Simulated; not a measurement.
# MoRu: pressure against volume

MoRu, P-6m2, a = 2.770 Å, c = 4.444 Å. The structure is a Materials Project entry; whether it is the stable form wasn't checked. The program: PBE, PAW, 420 eV, Γ-centred 18×18×10 mesh on 2 atoms, Gaussian smearing 0.10 eV; no spin polarisation. Shape and atoms are relaxed at each volume; pressure is positive in compression.

| V (Å³/atom) | P (GPa) |
| --- | --- |
| 12.996 | 46.95 |
| 13.439 | 32.20 |
| 13.882 | 19.67 |
| 14.325 | 9.03 |
| 14.768 | 0.01 |
| 15.211 | -7.65 |
| 15.654 | -14.12 |
| 16.245 | ? |

Task: Take V0 = 14.768 Å³/atom, count pressures from its P0 = 0.01 GPa, fit the third-order Birch–Murnaghan form to the other rows, and predict the missing pressure.

Result: With the Eulerian strain f = ½[(V0/V)^(2/3) − 1] and y = (P − P0)/[3f(1 + 2f)^(5/2)], the form is the line y = B0 + 1.5 B0 (B0′ − 4) f. Rows (f, y): 0.04448, 284.3; 0.03244, 282.7; 0.02105, 280.8; 0.01026, 278.5; -0.00976, 274.8; -0.01905, 272.5. Means f = 0.01324, y = 278.93; Σ(Δf)² = 0.002986, ΣΔfΔy = 0.5586; the slope is their ratio. y = 276.5 + 187.1 f GPa, so B0 = 276.5 GPa and B0′ = 4 + 2 × (187.1)/(3 × 276.5) = 4.45. At V = 16.245, f = -0.03079, y = 270.74 and P = -21.32 GPa. The run gave -21.22 GPa, so the fit is 0.10 GPa too low, a small miss on the scale of the series. The form still works here, 22 % of the fitted range beyond its end.

Wall time of the runs with 2 atoms in the input, where recorded: PBE cell relaxation, 32 s on one thread of Intel Xeon 6975P-C (Granite Rapids); PBE fixed-volume relaxation (7 runs), 70 to 94 s each on one thread (processor not recorded). Each time covers all that its run computed. Some hosts were shared with other jobs. The program was a development build.
